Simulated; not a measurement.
# RbO: tests of the settings

The task, for RbO: sweep the mixing step, then test the length of the Broyden history.

The COD entry's cell or inner coordinates are ideal or old and differ from later refinements, so a difference from it is no clean test against experiment.

Method: DFT PBE, scalar-relativistic, plane waves, PAW.

**1. The starting structure**

Symmetry: Immm, No. 71, orthorhombic system. Conventional cell: a = 4.201 Å, b = 5.983 Å, c = 7.075 Å, α = 90.00°, β = 90.00°, γ = 90.00°. Rb (site symmetry mm2) is surrounded by 6 O at 2.85 to 2.86 Å. Around O (site symmetry m2m) lie 1 O at 1.50 Å.

Coordinates:

```cif
data_structure
_symmetry_space_group_name_H-M 'P 1'
_symmetry_Int_Tables_number 1
_cell_length_a 5.0868
_cell_length_b 5.0868
_cell_length_c 5.0868
_cell_angle_alpha 131.221
_cell_angle_beta 107.956
_cell_angle_gamma 91.876
_cell_volume 88.91
loop_
_atom_site_label
_atom_site_type_symbol
_atom_site_fract_x
_atom_site_fract_y
_atom_site_fract_z
_atom_site_occupancy
Rb1 Rb 0.25000 0.25000 0.00000 1
Rb2 Rb 0.75000 0.75000 0.00000 1
O1 O 0.62500 0.00000 0.62500 1
O2 O 0.37500 0.00000 0.37500 1
```

The structure comes from the Crystallography Open Database; it is used as listed.

**2. The base run, which the others are set against**

input.yaml

```yaml
crystal:
  lattice:
    - [-2.1005, 2.9915, 3.5375]
    - [2.1005, -2.9915, 3.5375]
    - [2.1005, 2.9915, -3.5375]
  atoms:
    - { symbol: Rb, position: [0.25, 0.25, 0.0] }
    - { symbol: Rb, position: [0.75, 0.75, 0.0] }
    - { symbol: O, position: [0.625, 0.0, 0.625] }
    - { symbol: O, position: [0.375, 0.0, 0.375] }
basis:
  ecutwfc: 420
kpoints:
  mp_grid: { grid: [8, 8, 8] }
hamiltonian:
  xc: pbe
scf:
  occupations: { method: gaussian, width: 0.02 }
output:
  forces: true
  stress: true
  eigenvalues: true
  populations: true
```


**3. Mixing step set to 0.02**

input.yaml: that of step 2 with these lines changed.

```diff
@@ -18,2 +18,6 @@
   occupations: { method: gaussian, width: 0.02 }
+  mixing: { beta: 0.02 }
+  max_iter: 120
+  lower_state_search: "off"
+  initial_density: { chi_scale: 0, normalization: atom }
 output:
@@ -22,2 +26 @@
   eigenvalues: true
-  populations: true
```

The program printed (excerpt; [...] marks lines left out):

```text
Warning: RAYON_NUM_THREADS=2 ignored (pool sized by the plan → 2); use --threads N
[...]
Pseudopotentials: kind: paw
Pseudopotential: Rb, paw, valence charge 9, recommended cutoff 420 eV (normal), Rb.paw
Pseudopotential: O, paw, valence charge 6, recommended cutoff 420 eV (normal), O.paw
Functional definition: PBE
[...]
Crystal: 4 atoms, lattice volume = 88.914 Å³
Basis set: ecut = 420 eV, 1745 PW (Γ), exchange–correlation on 72×72×72 points (8 copies of the dense FFT grid, shifted against one another)
Bands: 19, of which v1, the nominal top of the filled ones, is band 15 counted from 1 (14 counted from 0)
Symmetry: 8 space group operations
Space group: Immm (ITA 71), of the structure as read, at distance tolerance 4.5e-5 Å
k-points: 95 of 512
[...]
SCF iter   1: F=—  HF=-7672.119701 eV  |F-HF|=—  |Δ(HF+E_count)|=         —  Δρ=1.10e-1  dr2=1.04e1  ethr=3.10e-3  ⟨swp⟩=6.2  Hψ=9177  notcnv=0
[...]
SCF iter   9: F=-7668.549037 eV  HF=-7668.549037 eV  |F-HF|=8.67e-8  |Δ(HF+E_count)|=   3.14e-6  Δρ=8.83e-6  dr2=4.72e-8  ethr=3.33e-10  ⟨swp⟩=6.1  Hψ=11779  notcnv=0
[...]
SCF converged after 9 iterations
Free energy (F): -7668.549037 eV
[...]
E sigma→0 (E₀):  -7668.549037 eV
Fermi energy:    6.865395 eV
[...]
--- Forces (eV/Å), atoms counted from 1 ---
  atom   1  Rb     0.00000000     0.00000000     0.17501519
  atom   2  Rb     0.00000000     0.00000000    -0.17501519
  atom   3  O      0.00000000     0.34890263     0.00000000
  atom   4  O      0.00000000    -0.34890263     0.00000000
[...]
--- Stress (GPa, compression-positive) ---
        0.676071       0.000000       0.000000
        0.000000       2.247721       0.000000
        0.000000       0.000000       0.796384
  P = ⅓ Tr σ = 1.2401 GPa (12.401 kbar)
--- Band table (eV; the first three rows and the last of 95) ---
  k-point 0: bands = ["-20.9994", "-20.7203", "-14.3382", "-8.3623", "-5.4684", "-5.4154", "-4.9900", "-4.7796", "-4.6601", "-4.5267", "0.6404", "2.1149", "2.1337", "5.4659", "5.9777", "7.8620", "9.0905", "10.3346", "11.4776"]
[...]
```

Run time: 3.5 s. Hardware: 2 threads of an x86-64 CPU, shared host; peak memory 0.46 GiB.

This run gives -1917.1373 eV/atom at zero smearing, pressure 1.24 GPa, largest force 0.349 eV/Å and a gap of 1.78 eV on the mesh.

**4. Mixing step set to 0.2**

input.yaml: that of step 3 with these lines changed.

```diff
@@ -18,3 +18,3 @@
   occupations: { method: gaussian, width: 0.02 }
-  mixing: { beta: 0.02 }
+  mixing: { beta: 0.2 }
   max_iter: 120
```

The program printed (excerpt; [...] marks lines left out):

```text
Warning: RAYON_NUM_THREADS=2 ignored (pool sized by the plan → 2); use --threads N
[...]
[... 4 set-up lines as earlier in the session ...]
[...]
Crystal: 4 atoms, lattice volume = 88.914 Å³
Basis set: ecut = 420 eV, 1745 PW (Γ), exchange–correlation on 72×72×72 points (8 copies of the dense FFT grid, shifted against one another)
Bands: 19, of which v1, the nominal top of the filled ones, is band 15 counted from 1 (14 counted from 0)
[... 2 set-up lines as earlier in the session ...]
k-points: 95 of 512
[...]
SCF iter   1: F=—  HF=-7672.119701 eV  |F-HF|=—  |Δ(HF+E_count)|=         —  Δρ=1.10e-1  dr2=1.04e1  ethr=3.10e-3  ⟨swp⟩=6.2  Hψ=9177  notcnv=0
[...]
SCF iter   9: F=-7668.549037 eV  HF=-7668.549037 eV  |F-HF|=7.82e-10  |Δ(HF+E_count)|=   3.24e-7  Δρ=3.34e-6  dr2=8.24e-9  ethr=3.33e-10  ⟨swp⟩=7.3  Hψ=10861  notcnv=0
[...]
SCF converged after 9 iterations
Free energy (F): -7668.549037 eV
[...]
E sigma→0 (E₀):  -7668.549037 eV
Fermi energy:    6.865550 eV
[...]
--- Forces (eV/Å), atoms counted from 1 ---
  atom   1  Rb     0.00000000     0.00000000     0.17501522
  atom   2  Rb     0.00000000     0.00000000    -0.17501522
  atom   3  O      0.00000000     0.34877038     0.00000000
  atom   4  O      0.00000000    -0.34877038     0.00000000
[...]
--- Stress (GPa, compression-positive) ---
        0.676110       0.000000       0.000000
        0.000000       2.247814       0.000000
        0.000000       0.000000       0.796342
  P = ⅓ Tr σ = 1.2401 GPa (12.401 kbar)
--- Band table (eV; the first three rows and the last of 95) ---
  k-point 0: bands = ["-20.9993", "-20.7203", "-14.3382", "-8.3624", "-5.4684", "-5.4153", "-4.9899", "-4.7795", "-4.6601", "-4.5266", "0.6404", "2.1149", "2.1337", "5.4658", "5.9776", "7.8624", "9.0905", "10.3347", "11.4778"]
[...]
```

Wall time 3.2 s (2 threads of an x86-64 CPU, shared host); peak memory 0.46 GiB.

Result: -1917.1373 eV/atom at zero smearing, pressure 1.24 GPa, largest force 0.349 eV/Å and a gap of 1.78 eV on the mesh.

**5. Mixing step set to 0.4**

input.yaml: that of step 4 with these lines changed.

```diff
@@ -18,3 +18,3 @@
   occupations: { method: gaussian, width: 0.02 }
-  mixing: { beta: 0.2 }
+  mixing: { beta: 0.4 }
   max_iter: 120
```

The program printed (excerpt; [...] marks lines left out):

```text
Warning: RAYON_NUM_THREADS=2 ignored (pool sized by the plan → 2); use --threads N
[...]
[... 4 set-up lines as earlier in the session ...]
[...]
Crystal: 4 atoms, lattice volume = 88.914 Å³
Basis set: ecut = 420 eV, 1745 PW (Γ), exchange–correlation on 72×72×72 points (8 copies of the dense FFT grid, shifted against one another)
Bands: 19, of which v1, the nominal top of the filled ones, is band 15 counted from 1 (14 counted from 0)
[... 2 set-up lines as earlier in the session ...]
k-points: 95 of 512
[...]
SCF iter   1: F=—  HF=-7672.119701 eV  |F-HF|=—  |Δ(HF+E_count)|=         —  Δρ=1.10e-1  dr2=1.04e1  ethr=3.10e-3  ⟨swp⟩=6.2  Hψ=9177  notcnv=0
[...]
SCF iter   8: F=-7668.549037 eV  HF=-7668.549037 eV  |F-HF|=5.65e-9  |Δ(HF+E_count)|=   5.80e-7  Δρ=9.70e-6  dr2=8.60e-8  ethr=3.33e-10  ⟨swp⟩=6.1  Hψ=12225  notcnv=0
[...]
SCF converged after 8 iterations
Free energy (F): -7668.549037 eV
[...]
E sigma→0 (E₀):  -7668.549037 eV
Fermi energy:    6.865505 eV
[...]
--- Forces (eV/Å), atoms counted from 1 ---
  atom   1  Rb     0.00000000     0.00000000     0.17500565
  atom   2  Rb     0.00000000     0.00000000    -0.17500565
  atom   3  O      0.00000000     0.34893643     0.00000000
  atom   4  O      0.00000000    -0.34893643     0.00000000
[...]
--- Stress (GPa, compression-positive) ---
        0.675698       0.000000       0.000000
        0.000000       2.248037       0.000000
        0.000000       0.000000       0.796016
  P = ⅓ Tr σ = 1.2399 GPa (12.399 kbar)
--- Band table (eV; the first three rows and the last of 95) ---
  k-point 0: bands = ["-20.9994", "-20.7204", "-14.3381", "-8.3622", "-5.4685", "-5.4154", "-4.9900", "-4.7796", "-4.6601", "-4.5267", "0.6405", "2.1150", "2.1338", "5.4660", "5.9778", "7.8621", "9.0905", "10.3346", "11.4777"]
[...]
```

It took 3.4 s on 2 threads of an x86-64 CPU, shared host; peak memory 0.45 GiB.

Result: -1917.1373 eV/atom at zero smearing, pressure 1.24 GPa, largest force 0.349 eV/Å and a gap of 1.78 eV on the mesh.

**6. Mixing step set to 0.6**

input.yaml: that of step 5 with these lines changed.

```diff
@@ -18,3 +18,3 @@
   occupations: { method: gaussian, width: 0.02 }
-  mixing: { beta: 0.4 }
+  mixing: { beta: 0.6 }
   max_iter: 120
```

The program printed:

```text
Warning: RAYON_NUM_THREADS=2 ignored (pool sized by the plan → 2); use --threads N
Engine: dft, x86_64-unknown-linux-gnu
[... 4 set-up lines as earlier in the session ...]
  parameter kappa = 0.804
  parameter beta = 0.06672455060314922
  exchange = pbe_x(kappa = kappa, mu = beta*pi^2/3)
  correlation = pbe_c(beta = beta)
Crystal: 4 atoms, lattice volume = 88.914 Å³
Basis set: ecut = 420 eV, 1745 PW (Γ), exchange–correlation on 72×72×72 points (8 copies of the dense FFT grid, shifted against one another)
Bands: 19, of which v1, the nominal top of the filled ones, is band 15 counted from 1 (14 counted from 0)
[... 2 set-up lines as earlier in the session ...]
k-points: 95 of 512
Non-local potential: Rb, projectors of the file, l = 0: 3, l = 1: 2, l = 2: 2
Non-local potential: O, projectors of the file, l = 0: 2, l = 1: 2, l = 2: 1
PAW form: soft (Blöchl's): semilocal exchange-correlation on the pseudo side does not see the compensation charge
PAW one-centre angular grid: Rb, 110 points (default); XC on 64 Gauss nodes
PAW one-centre angular grid: O, 110 points (default); XC on 64 Gauss nodes
Initial density: superposition of atomic densities (neutral atoms: chi_scale 0, normalization atom)
Initial wavefunctions: pseudopotential atomic-orbital guess
Functional: x = pbe(κ = 0.804, μ = 0.2195149727645171), c = pbe(β = 0.06672455060314922)
SCF iter   1: F=—  HF=-7672.119701 eV  |F-HF|=—  |Δ(HF+E_count)|=         —  Δρ=1.10e-1  dr2=1.04e1  ethr=3.10e-3  ⟨swp⟩=6.2  Hψ=9177  notcnv=0
preconditioner: auto → none  [insulator: Δε(μ)=4.333 eV  Ē_g=12.688 eV  σ=0.020 eV  W_gap=1.00  n_scr=16 (ndim 8)  ℏωp=19.3 eV  f_vac=0.000  D(μ)=0.00/eV (n_scr^D=0)  ε∞_Penn≈3.3]
SCF iter   2: F=—  HF=-7670.743273 eV  |F-HF|=—  |Δ(HF+E_count)|=    1.38e0  Δρ=1.16e-1  dr2=1.13e1  ethr=3.10e-3  ⟨swp⟩=4.1  Hψ=5357  notcnv=0
preconditioner: auto → Kerker (q_TF=auto, 2.276 Å⁻¹)  [metal: Δε(μ)=0.013 eV  Ē_g=12.504 eV  σ=0.020 eV  W_gap=0.33  n_scr=16 (ndim 8)  ℏωp=20.1 eV  f_vac=0.081 (ignored in choosing the arm: the first look at the density read no void)  D(μ)=1.16/eV (n_scr^D=4)]
SCF iter   3: F=—  HF=-7668.775061 eV  |F-HF|=—  |Δ(HF+E_count)|=    1.97e0  Δρ=3.04e-2  dr2=8.39e-1  ethr=3.10e-3  ⟨swp⟩=3.1  Hψ=4628  notcnv=0
SCF iter   4: F=—  HF=-7668.579999 eV  |F-HF|=—  |Δ(HF+E_count)|=   1.95e-1  Δρ=1.55e-2  dr2=2.17e-1  ethr=2.80e-3  ⟨swp⟩=2.9  Hψ=3552  notcnv=0
SCF iter   5: F=—  HF=-7668.542651 eV  |F-HF|=—  |Δ(HF+E_count)|=   3.73e-2  Δρ=3.64e-3  dr2=1.23e-2  ethr=7.22e-4  ⟨swp⟩=2.5  Hψ=2740  notcnv=0
SCF iter   6: F=—  HF=-7668.546868 eV  |F-HF|=—  |Δ(HF+E_count)|=   4.22e-3  Δρ=8.36e-4  dr2=1.88e-3  ethr=4.11e-5  ⟨swp⟩=3.1  Hψ=3021  notcnv=0
SCF iter   7: F=—  HF=-7668.548835 eV  |F-HF|=—  |Δ(HF+E_count)|=   1.97e-3  Δρ=5.37e-4  dr2=5.34e-4  ethr=6.26e-6  ⟨swp⟩=3.1  Hψ=3369  notcnv=0
SCF iter   8: F=—  HF=-7668.549058 eV  |F-HF|=—  |Δ(HF+E_count)|=   2.24e-4  Δρ=1.06e-4  dr2=1.84e-5  ethr=1.78e-6  ⟨swp⟩=2.4  Hψ=3064  notcnv=0
SCF iter   9: F=—  HF=-7668.549036 eV  |F-HF|=—  |Δ(HF+E_count)|=   2.20e-5  Δρ=1.75e-5  dr2=4.79e-7  ethr=6.14e-8  ⟨swp⟩=2.0  Hψ=2947  notcnv=0
SCF iter  10: F=-7668.549037 eV  HF=-7668.549037 eV  |F-HF|=2.57e-8  |Δ(HF+E_count)|=   5.47e-7  Δρ=3.95e-6  dr2=1.97e-8  ethr=3.33e-10  ⟨swp⟩=7.8  Hψ=10772  notcnv=0
SCF 1 converged in 10 iterations: F = -7668.549037 eV  dr2 = 1.97e-8
SCF converged after 10 iterations
Free energy (F): -7668.549037 eV
Harris-Foulkes:  -7668.549037 eV  (|F-HF|=2.57e-8)
Internal energy: -7668.549037 eV  (E = F + TS)
E sigma→0 (E₀):  -7668.549037 eV
Fermi energy:    6.865535 eV
--- Per-component energies (eV) ---
  E_band       = -156.240427
  E_kinetic    = 735.638611
  E_local      = -1939.656629  (includes V_loc(G=0)·N_el)
  E_nonlocal   = 442.540947
  E_hartree    = 606.611968
  E_xc         = -410.714457
  E_vxc        = -464.688245  (∫ρ·V_xc dr)
  E_paw        = -5550.490829  (= ΣΔE_a)
  E_vpaw       = -143.300422  (= ΣTr[D̂ρ^β])
  E_aug_tail   = 0.004769  (compensation charges beyond the density's cutoff)
  E_ewald      = -1552.483417
  E_smearing   = -0.000000  (= −TS)
  E_closure    = 0.000000  (closes the sum)
  Σ components = -7668.549037   (vs F -7668.549037, Δ=0.00e0)
--- Forces (eV/Å), atoms counted from 1 ---
  atom   1  Rb     0.00000000     0.00000000     0.17502103
  atom   2  Rb     0.00000000     0.00000000    -0.17502103
  atom   3  O      0.00000000     0.34857717     0.00000000
  atom   4  O      0.00000000    -0.34857717     0.00000000
  max |Σ_I F_I| component: 2.78e-17 eV/Å
--- Stress (GPa, compression-positive) ---
        0.676212       0.000000       0.000000
        0.000000       2.248047       0.000000
        0.000000       0.000000       0.796448
  P = ⅓ Tr σ = 1.2402 GPa (12.402 kbar)
--- Band table (eV; the first three rows and the last of 95) ---
  k-point 0: bands = ["-20.9993", "-20.7203", "-14.3384", "-8.3625", "-5.4684", "-5.4153", "-4.9899", "-4.7795", "-4.6600", "-4.5266", "0.6403", "2.1148", "2.1335", "5.4657", "5.9775", "7.8625", "9.0904", "10.3347", "11.4778"]
  k-point 1: bands = ["-20.9826", "-20.7286", "-14.3529", "-8.3686", "-5.4328", "-5.4083", "-5.0097", "-4.8281", "-4.6330", "-4.5999", "0.6559", "2.1221", "2.1904", "5.4501", "5.9102", "8.0346", "9.4278", "10.5303", "11.6730"]
  k-point 2: bands = ["-20.9419", "-20.7485", "-14.3886", "-8.3833", "-5.4717", "-5.3860", "-5.0460", "-4.9120", "-4.6651", "-4.5722", "0.7006", "2.1480", "2.3116", "5.4133", "5.7244", "8.4777", "10.0477", "11.0269", "11.3173"]
  k-point 94: bands = ["-20.8655", "-20.8259", "-14.4376", "-8.6483", "-5.5070", "-5.2404", "-5.0807", "-4.6024", "-4.4339", "-4.4321", "0.8043", "1.8730", "2.4180", "5.6109", "5.7749", "8.7088", "9.9631", "10.4718", "11.0399"]
```

Run time: 3.7 s. Hardware: 2 threads of an x86-64 CPU, shared host; peak memory 0.46 GiB.

This run gives -1917.1373 eV/atom at zero smearing, pressure 1.24 GPa, largest force 0.349 eV/Å and a gap of 1.78 eV on the mesh.

[end of part 1 of 2]
